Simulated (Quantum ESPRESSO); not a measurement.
# ZnS (F-43m) in Quantum ESPRESSO: settings compared

One crystal, ZnS, is run at these levels: PBE, LDA, PBEsol, RPBE, WC; tasks: phonons.

Program: Quantum ESPRESSO 7.5. These are calculated values, not measurements. Logs are shortened: lines on timing, memory, paths and dates and some standing lists are left out, and cuts for length are marked.

**What was measured.**

From a printed reference work, monograph, for a bulk crystal of ZnS: high-frequency dielectric constant 5.14.

How close the calculation comes is told below.

### 1 The structure

Symmetry: F-43m, No. 216, cubic system. The conventional cell has a = 5.404 Å, b = 5.404 Å, c = 5.404 Å, α = 90.00°, β = 90.00°, γ = 90.00°. Zn (site symmetry -43m) has 4 S at 2.34 Å as nearest neighbours. Around S (site symmetry -43m) lie 4 Zn at 2.34 Å.

### 2 Phonons, PBE

Contents of pw.in:

```
&CONTROL
  calculation = 'scf'
  prefix = 'pwscf'
  outdir = './tmp'
  pseudo_dir = './pseudo'
  tprnfor = .true.
  tstress = .true.
  disk_io = 'low'
/
&SYSTEM
  ibrav = 0
  nat = 2
  ntyp = 2
  ecutwfc = 70
  nbnd = 20
  occupations = 'smearing'
  smearing = 'fd'
  degauss = 0.00367493
/
&ELECTRONS
  conv_thr = 4d-10
  electron_maxstep = 120
  mixing_beta = 0.5
/
ATOMIC_SPECIES
Zn    65.3800 Zn_ONCV_PBE-1.2.upf
S     32.0600 S_ONCV_PBE-1.2.upf
CELL_PARAMETERS angstrom
   0.0000000000    2.7020000000    2.7020000000
   2.7020000000    0.0000000000    2.7020000000
   2.7020000000    2.7020000000    0.0000000000
ATOMIC_POSITIONS crystal
Zn     0.7500000000    0.7500000000    0.7500000000
S      0.0000000000    0.0000000000    0.0000000000
K_POINTS automatic
6 6 6 1 1 1
```

Contents of relax.in:

```
&CONTROL
  calculation = 'vc-relax'
  prefix = 'pwscf'
  outdir = './tmp'
  pseudo_dir = './pseudo'
  tprnfor = .true.
  tstress = .true.
  disk_io = 'low'
  nstep = 40
  forc_conv_thr = 0.0001
  etot_conv_thr = 1d-06
/
&SYSTEM
  ibrav = 0
  nat = 2
  ntyp = 2
  ecutwfc = 70
  nbnd = 20
  occupations = 'smearing'
  smearing = 'fd'
  degauss = 0.00367493
/
&ELECTRONS
  conv_thr = 4d-10
  electron_maxstep = 120
  mixing_beta = 0.5
/
&IONS
  ion_dynamics = 'bfgs'
/
&CELL
  cell_dynamics = 'bfgs'
  press = 0
  press_conv_thr = 0.2
/
ATOMIC_SPECIES
Zn    65.3800 Zn_ONCV_PBE-1.2.upf
S     32.0600 S_ONCV_PBE-1.2.upf
CELL_PARAMETERS angstrom
   0.0000000000    2.7020000000    2.7020000000
   2.7020000000    0.0000000000    2.7020000000
   2.7020000000    2.7020000000    0.0000000000
ATOMIC_POSITIONS crystal
Zn     0.7500000000    0.7500000000    0.7500000000
S      0.0000000000    0.0000000000    0.0000000000
K_POINTS automatic
6 6 6 1 1 1
```

Contents of scf2.in:

```
&CONTROL
  calculation = 'scf'
  prefix = 'pwscf'
  outdir = './tmp'
  pseudo_dir = './pseudo'
  tprnfor = .true.
  tstress = .true.
  disk_io = 'low'
/
&SYSTEM
  ibrav = 0
  nat = 2
  ntyp = 2
  ecutwfc = 70
  nbnd = 20
  occupations = 'fixed'
/
&ELECTRONS
  conv_thr = 1d-13
  electron_maxstep = 120
  mixing_beta = 0.5
  startingpot = 'file'
  startingwfc = 'file'
/
ATOMIC_SPECIES
Zn    65.3800 Zn_ONCV_PBE-1.2.upf
S     32.0600 S_ONCV_PBE-1.2.upf
CELL_PARAMETERS angstrom
   0.0000000000    2.7227960251    2.7227960251
   2.7227960251    0.0000000000    2.7227960251
   2.7227960251    2.7227960251    0.0000000000
ATOMIC_POSITIONS crystal
Zn     0.7500000000    0.7500000000    0.7500000000
S      0.0000000000    0.0000000000    0.0000000000
K_POINTS automatic
6 6 6 1 1 1
```

Contents of ph.in:

```
phonons of ZnS
&INPUTPH
  prefix = 'pwscf'
  outdir = './tmp'
  tr2_ph = 1d-16
  fildyn = 'dyn'
  niter_ph = 60
  alpha_mix(1) = 0.7
  epsil = .true.
/
0.0000000000 0.0000000000 0.0000000000
```

Contents of dynmat.in:

```
&INPUT
  fildyn = 'dyn'
  asr = 'crystal'
  lperm = .true.
  filout = 'dynmat.disp'
  fileig = 'dynmat.eig'
/
```

Contents of dynmat_lo.in:

```
&INPUT
  fildyn = 'dyn'
  asr = 'crystal'
  filout = 'dynmat_lo.disp'
  fileig = 'dynmat_lo.eig'
  q(1) = 0
  q(2) = 0
  q(3) = 1
/
```

Potentials or basis: SG15 PBE 1.2.

Run with:

```
> OMP_NUM_THREADS=1 pw.x -in pw.in > pw.out
> OMP_NUM_THREADS=1 pw.x -in relax.in > relax.out
> OMP_NUM_THREADS=1 pw.x -in scf2.in > scf2.out
> OMP_NUM_THREADS=1 ph.x -in ph.in > ph.out
> OMP_NUM_THREADS=1 dynmat.x -in dynmat.in > dynmat.out
> OMP_NUM_THREADS=1 dynmat.x -in dynmat_lo.in > dynmat_lo.out
```

pw.out:

```text
This program is part of the open-source Quantum ESPRESSO suite
     for quantum simulation of materials; please cite
[... 9 lines left out ...]
     --------------------
     sticks:   dense  smooth     PW     G-vecs:    dense   smooth      PW
     Sum        1015    1015    313                20995    20995    3527

     Using Slab Decomposition

     bravais-lattice index     =            0
     lattice parameter (alat)  =       7.2210  a.u.
     unit-cell volume          =     266.2457 (a.u.)^3
     number of atoms/cell      =            2
     number of atomic types    =            2
     number of electrons       =        26.00
     number of Kohn-Sham states=           20
     kinetic-energy cutoff     =      70.0000  Ry
     charge density cutoff     =     280.0000  Ry
     scf convergence threshold =      4.0E-10
     mixing beta               =       0.5000
     number of iterations used =            8  plain     mixing
     Exchange-correlation= PBE
                           (   1   4   3   4   0   0   0)

     celldm(1)=   7.221031  celldm(2)=   0.000000  celldm(3)=   0.000000
     celldm(4)=   0.000000  celldm(5)=   0.000000  celldm(6)=   0.000000

     crystal axes: (cart. coord. in units of alat)
               a(1) = (   0.000000   0.707107   0.707107 )
               a(2) = (   0.707107   0.000000   0.707107 )
               a(3) = (   0.707107   0.707107   0.000000 )

     reciprocal axes: (cart. coord. in units 2 pi/alat)
               b(1) = ( -0.707107  0.707107  0.707107 )
               b(2) = (  0.707107 -0.707107  0.707107 )
               b(3) = (  0.707107  0.707107 -0.707107 )

     PseudoPot. # 1 for Zn read from file:
     Zn_ONCV_PBE-1.2.upf
     Pseudo is Norm-conserving, Zval = 20.0
     Generated using ONCVPSP code by D. R. Hamann
     Using radial grid of  602 points,  6 beta functions with:
                l(1) =   0
                l(2) =   0
                l(3) =   1
                l(4) =   1
                l(5) =   2
                l(6) =   2

     PseudoPot. # 2 for S  read from file:
     S_ONCV_PBE-1.2.upf
     Pseudo is Norm-conserving, Zval =  6.0
     Generated using ONCVPSP code by D. R. Hamann
     Using radial grid of  602 points,  4 beta functions with:
                l(1) =   0
                l(2) =   0
                l(3) =   1
                l(4) =   1

     atomic species   valence    mass     pseudopotential
     Zn               20.00    65.38000     Zn( 1.00)
     S                 6.00    32.06000     S ( 1.00)

     24 Sym. Ops. (no inversion) found

   Cartesian axes

     site n.     atom                  positions (alat units)
         1        Zn     tau(   1) = (   1.0606602   1.0606602   1.0606602  )
         2        S      tau(   2) = (   0.0000000   0.0000000   0.0000000  )

     number of k points=    28  Fermi-Dirac smearing, width (Ry)=  0.0037
                       cart. coord. in units 2pi/alat
        k(    1) = (   0.0589256   0.0589256   0.0589256), wk =   0.0185185
        k(    2) = (   0.1767767   0.1767767  -0.0589256), wk =   0.0555556
        k(    3) = (   0.2946278   0.2946278  -0.1767767), wk =   0.0555556
        k(    4) = (  -0.2946278  -0.2946278   0.4124790), wk =   0.0555556
        k(    5) = (  -0.1767767  -0.1767767   0.2946278), wk =   0.0555556
        k(    6) = (  -0.0589256  -0.0589256   0.1767767), wk =   0.0555556
[... 20 lines left out ...]
        k(   27) = (   0.2946278   0.2946278   0.2946278), wk =   0.0185185
        k(   28) = (  -0.2946278  -0.2946278   0.8838835), wk =   0.0555556

     Dense  grid:    20995 G-vectors     FFT dimensions: (  40,  40,  40)

     Initial potential from superposition of free atoms

     starting charge      25.9670, renormalised to      26.0000
     Starting wfcs are random

     Self-consistent Calculation

     iteration #  1     ecut=    70.00 Ry     beta= 0.50
     Davidson diagonalization with overlap
     ethr =  1.00E-02,  avg # of iterations = 11.5

     Threshold (ethr) on eigenvalues was too large:
     Diagonalizing with lowered threshold

     Davidson diagonalization with overlap
     ethr =  4.72E-04,  avg # of iterations =  1.8

     total energy              =    -420.86812943 Ry
     estimated scf accuracy    <       0.11814760 Ry

     iteration #  2     ecut=    70.00 Ry     beta= 0.50
     Davidson diagonalization with overlap
     ethr =  4.54E-04,  avg # of iterations =  2.0

     total energy              =    -420.90121292 Ry
     estimated scf accuracy    <       0.01259456 Ry

     iteration #  3     ecut=    70.00 Ry     beta= 0.50
     Davidson diagonalization with overlap
     ethr =  4.84E-05,  avg # of iterations =  2.1

     total energy              =    -420.90279353 Ry
     estimated scf accuracy    <       0.00132181 Ry
[... 26 lines left out ...]
     total energy              =    -420.90294292 Ry
     estimated scf accuracy    <       0.00000015 Ry

     iteration #  8     ecut=    70.00 Ry     beta= 0.50
     Davidson diagonalization with overlap
     ethr =  5.76E-10,  avg # of iterations =  2.1

     total energy              =    -420.90294292 Ry
     estimated scf accuracy    <       0.00000003 Ry

     iteration #  9     ecut=    70.00 Ry     beta= 0.50
     Davidson diagonalization with overlap
     ethr =  1.21E-10,  avg # of iterations =  2.0

     End of self-consistent calculation

          k = 0.0589 0.0589 0.0589 (  2682 PWs)   bands (ev):

  -117.3732 -71.5448 -71.5448 -71.5448  -5.5745   1.1788   1.1889   1.1889
     1.6749   1.6749   6.9236   7.4422   7.4422  10.0883  13.8582  14.0559
    14.0559  18.9259  18.9259  19.8263

          k = 0.1768 0.1768-0.0589 (  2638 PWs)   bands (ev):

  -117.3732 -71.5449 -71.5448 -71.5448  -5.3160   1.1916   1.2283   1.2433
     1.6625   1.6863   5.3768   6.7668   7.2771  11.1619  13.7658  14.3961
    14.7296  17.8286  18.8316  20.7323

          k = 0.2946 0.2946-0.1768 (  2633 PWs)   bands (ev):

  -117.3732 -71.5449 -71.5448 -71.5448  -4.8619   1.2859   1.2879   1.4131
     1.6783   1.7103   3.3419   6.3317   6.8212  11.2873  14.3910  14.6430
    15.5211  18.7155  19.7510  20.4331

          k =-0.2946-0.2946 0.4125 (  2626 PWs)   bands (ev):

  -117.3732 -71.5450 -71.5448 -71.5448  -4.6820   1.2934   1.3084   1.6642
     1.7076   1.8484   2.3794   6.3368   6.5397  11.1965  14.1457  14.7008
    16.3904  19.6501  20.7416  20.8843

          k =-0.1768-0.1768 0.2946 (  2635 PWs)   bands (ev):

  -117.3732 -71.5449 -71.5448 -71.5448  -5.0083   1.2453   1.2841   1.3137
     1.6707   1.6992   3.9765   6.6632   6.7328  11.3257  14.0792  14.9345
    15.0227  18.2196  19.5692  20.0535

          k =-0.0589-0.0589 0.1768 (  2655 PWs)   bands (ev):

  -117.3732 -71.5448 -71.5448 -71.5448  -5.4395   1.1673   1.2201   1.2216
     1.6614   1.6853   6.1068   7.1001   7.1873  10.8703  13.3778  14.5202
    14.5628  17.7188  19.1990  20.7253

          k = 0.2946 0.0589 0.0589 (  2640 PWs)   bands (ev):

  -117.3732 -71.5449 -71.5448 -71.5448  -5.1927   1.1503   1.2840   1.2850
     1.6446   1.7028   5.2047   6.5764   6.5976  11.7773  12.6604  15.2229
    15.4293  16.8819  19.6960  21.9787

          k = 0.4125 0.1768-0.0589 (  2631 PWs)   bands (ev):

  -117.3732 -71.5449 -71.5449 -71.5448  -4.8180   1.2154   1.3446   1.3921
     1.6731   1.7221   3.9358   5.6393   6.2579  12.2238  12.9564  14.8515
    16.3174  17.9720  20.8026  22.3260

          k =-0.1768-0.4125 0.5303 (  2632 PWs)   bands (ev):

  -117.3732 -71.5450 -71.5449 -71.5448  -4.5486   1.2983   1.3716   1.6015
     1.6980   1.9264   2.6954   5.1622   6.0437  12.2479  13.5994  15.4001
    16.4504  18.7324  20.9104  21.8654

          k =-0.0589-0.2946 0.4125 (  2636 PWs)   bands (ev):

  -117.3732 -71.5449 -71.5449 -71.5448  -4.7040   1.3042   1.3278   1.4742
     1.6767   1.7417   3.4406   5.1632   6.4268  12.4592  13.7632  14.6060
    16.0633  18.1271  20.9850  21.9559

          k = 0.0589-0.1768 0.2946 (  2642 PWs)   bands (ev):

  -117.3732 -71.5449 -71.5448 -71.5448  -5.0926   1.2031   1.2828   1.2930
     1.6547   1.7032   4.6104   6.2140   6.9003  11.7983  13.4105  14.7935
    15.1882  17.4962  19.6581  21.3406

          k = 0.5303 0.0589 0.0589 (  2634 PWs)   bands (ev):

  -117.3732 -71.5449 -71.5449 -71.5449  -4.5929   1.1582   1.4512   1.4579
     1.7296   1.7370   3.5857   5.4364   5.6126  11.4135  12.0540  16.8046
    17.7115  18.5596  20.9439  23.1869

          k =-0.0589-0.5303 0.6482 (  2628 PWs)   bands (ev):

  -117.3732 -71.5450 -71.5449 -71.5449  -4.4090   1.2327   1.4757   1.5376
     1.7226   1.9560   3.0006   4.8106   5.3429  11.7323  12.6267  16.7084
    17.8051  19.2112  21.2281  22.1507

          k = 0.0589-0.4125 0.5303 (  2624 PWs)   bands (ev):

  -117.3732 -71.5449 -71.5449 -71.5449  -4.4666   1.2983   1.4121   1.6212
     1.6784   1.9725   2.8814   4.5229   5.8306  12.2957  13.9255  15.5402
    16.9377  18.1321  19.9641  23.1590

          k = 0.1768-0.2946 0.4125 (  2632 PWs)   bands (ev):

  -117.3732 -71.5450 -71.5449 -71.5448  -4.6931   1.2933   1.3248   1.5548
     1.6989   1.7578   2.8764   5.8329   6.4589  11.7630  13.8459  15.0611
    15.9244  19.0785  20.6493  21.3520

          k =-0.6482 0.0589 0.0589 (  2628 PWs)   bands (ev):

  -117.3732 -71.5450 -71.5449 -71.5449  -4.4122   1.1688   1.5073   1.5150
     1.7442   1.8814   3.0430   5.1471   5.3750  11.1429  11.8525  17.9039
    18.7901  19.3304  21.1882  22.1669

          k =-0.5303 0.1768-0.0589 (  2633 PWs)   bands (ev):

  -117.3732 -71.5449 -71.5449 -71.5449  -4.5636   1.2287   1.4157   1.4878
     1.7229   1.7859   3.3821   5.1380   5.6663  11.9824  12.7586  15.5666
    17.4933  18.6961  21.5367  22.1085

          k =-0.4125 0.0589 0.0589 (  2635 PWs)   bands (ev):

  -117.3732 -71.5449 -71.5448 -71.5448  -4.8844   1.1464   1.3669   1.3712
     1.6516   1.7220   4.3473   5.9566   6.0405  11.8858  12.2668  15.7875
    16.5133  17.4292  20.3281  23.2453

          k = 0.1768 0.1768 0.1768 (  2644 PWs)   bands (ev):

  -117.3732 -71.5449 -71.5448 -71.5448  -5.2056   1.2276   1.2462   1.2462
     1.6775   1.6775   4.6823   7.0435   7.0435  10.9935  14.4585  14.5551
    14.5551  18.4766  18.4766  19.7186

          k = 0.2946 0.2946 0.0589 (  2637 PWs)   bands (ev):

  -117.3732 -71.5449 -71.5449 -71.5448  -4.9152   1.2871   1.2942   1.3307
     1.6582   1.7166   3.9690   5.6762   6.8867  12.0198  14.2009  14.6416
    14.9583  17.7134  20.5396  21.4437

          k =-0.2946-0.2946 0.6482 (  2632 PWs)   bands (ev):
[... 17 lines left out ...]
          k =-0.1768-0.4125 0.7660 (  2637 PWs)   bands (ev):

  -117.3732 -71.5449 -71.5449 -71.5449  -4.5161   1.3062   1.3839   1.5689
     1.6920   1.8702   3.0856   4.7857   5.7461  12.8558  13.4080  14.7080
    17.2769  18.2544  20.7126  22.6153

          k =-0.0589-0.2946 0.6482 (  2637 PWs)   bands (ev):

  -117.3732 -71.5449 -71.5449 -71.5449  -4.4057   1.3006   1.4450   1.5963
     1.6715   2.0329   2.9384   4.6007   5.2094  12.7754  13.5070  15.3388
    16.6032  19.2079  21.3637  22.0513

          k =-0.7660 0.1768 0.1768 (  2623 PWs)   bands (ev):

  -117.3732 -71.5449 -71.5449 -71.5449  -4.4287   1.2612   1.4540   1.5666
     1.7125   1.9987   2.9043   4.5023   5.7331  11.6880  13.4950  16.6201
    17.1534  18.4527  20.1416  22.9990

          k = 0.2946 0.2946 0.2946 (  2617 PWs)   bands (ev):

  -117.3732 -71.5450 -71.5448 -71.5448  -4.7742   1.2891   1.2891   1.5831
     1.7005   1.7005   2.7487   6.6969   6.6969  10.8711  14.5017  14.5017
    16.1077  19.4515  20.1209  20.1209

          k =-0.2946-0.2946 0.8839 (  2620 PWs)   bands (ev):

  -117.3732 -71.5450 -71.5449 -71.5448  -4.6114   1.2974   1.3429   1.6364
     1.6953   1.8849   2.5546   5.5242   6.3950  11.8713  13.8184  15.2134
    16.2648  19.6709  19.7762  21.4013

     the Fermi energy is     8.8089 ev

!    total energy              =    -420.90294293 Ry
     estimated scf accuracy    <          8.8E-11 Ry
     smearing contrib. (-TS)   =      -0.00000000 Ry
     internal energy E=F+TS    =    -420.90294293 Ry

     The total energy is F=E-TS. E is the sum of the following terms:
     one-electron contribution =    -337.93334469 Ry
     hartree contribution      =     172.63161906 Ry
     xc contribution           =     -41.00590450 Ry
     ewald contribution        =    -214.59531280 Ry

     convergence has been achieved in   9 iterations

     Forces acting on atoms (cartesian axes, Ry/au):

     atom    1 type  1   force =    -0.00000000   -0.00000000    0.00000000
     atom    2 type  2   force =    -0.00000000   -0.00000000    0.00000000

     Total force =     0.000000     Total SCF correction =     0.000000

     Computing stress (Cartesian axis) and pressure

          total   stress  (Ry/bohr**3)                   (kbar)     P=       16.73
   0.00011373  -0.00000000  -0.00000000           16.73       -0.00       -0.00
  -0.00000000   0.00011373   0.00000000           -0.00       16.73        0.00
   0.00000000   0.00000000   0.00011373            0.00        0.00       16.73

=------------------------------------------------------------------------------=
   JOB DONE.
=------------------------------------------------------------------------------=
```

It took 7.9 min on 1 thread of Intel Xeon Platinum 8375C at 2.90GHz (Ice Lake), shared host; peak memory 0.07 GiB.

Results:

```
Free energy                                             : -5726.6813 eV
Relaxed volume                                          : 20.19 Å³/atom
Relaxed cell                                            : a = 3.851 Å, b = 3.851 Å, c = 3.851 Å, α = 60.00°, β = 60.00°, γ = 60.00°
Space group after relaxing (to 0.05 Å)                  : F-43m (No. 216)
Pressure after relaxing                                 : 0.0 GPa
Electronic dielectric tensor (diagonal)                 : 5.96
Born charges (mean of the diagonal)                     : Zn +2.03; S -2.03 e
Highest phonon frequency at Γ, LO-TO splitting left out : 262 cm⁻¹
Static dielectric tensor (diagonal)                     : 9.35
```

The path:
| step | energy change (eV) | largest force (eV/Å) | pressure (GPa) | volume (Å³) |
| --- | --- | --- | --- | --- |
| 1 | 0.0000 | 0.0000 | 1.67 | 39.45 |
| 2 | -0.0028 | 0.0000 | 1.03 | 39.79 |
| 3 | -0.0045 | 0.0000 | 0.36 | 40.16 |
| 4 | -0.0047 | 0.0000 | 0.01 | 40.37 |
| 5 | -0.0047 | 0.0000 | 0.00 | 40.37 |

Final structure:
```xyz
2
Lattice="0.0000 2.7228 2.7228 2.7228 0.0000 2.7228 2.7228 2.7228 0.0000" Properties=species:S:1:pos:R:3 pbc="T T T"
Zn    4.0842    4.0842    4.0842
S     0.0000    0.0000    0.0000
```

Levels at points of the mesh, in eV from the valence-band top:
| k point | band 9 | band 10 | band 11 | band 12 | band 13 | band 14 | band 15 | band 16 | band 17 | band 18 |
| --- | --- | --- | --- | --- | --- | --- | --- | --- | --- | --- |
| (0.08, 0.08, 0.08) | -5.71 | -5.71 | -0.52 | 0.00 | 0.00 | 2.55 | 6.42 | 6.62 | 6.62 | 11.46 |

Phonon frequencies in cm⁻¹ (negative: imaginary):
| q point | frequencies |
| --- | --- |
| (0.000, 0.000, 0.000) | 15 15 15 262 262 262 |

Electronic dielectric tensor:
```
5.96 0.00 0.00
0.00 5.96 0.00
0.00 0.00 5.96
```

Born effective charge tensors (e):
atom 1, Zn
```
2.03 0.00 0.00
0.00 2.03 0.00
0.00 0.00 2.03
```
atom 2, S
```
-2.03  0.00  0.00
 0.00 -2.03  0.00
 0.00  0.00 -2.03
```

Optical modes at Γ, degenerate ones joined, polar ones without the macroscopic field:
| cm⁻¹ | components | symmetry | active in | IR intensity, summed ((D/Å)²/amu) |
| --- | --- | --- | --- | --- |
| 262 | 3 | T2 | IR and Raman | 13.26 |

Zone-centre frequencies without and with the macroscopic field along z (cm⁻¹):
|  | optical modes in rising order |
| --- | --- |
| without | 262 262 262 |
| with the field | 262 262 329 |

Static dielectric tensor, electrons and zone-centre modes:
```
9.35 0.00 0.00
0.00 9.35 0.00
0.00 0.00 9.35
```

(Part 1 of 3 ends here.)
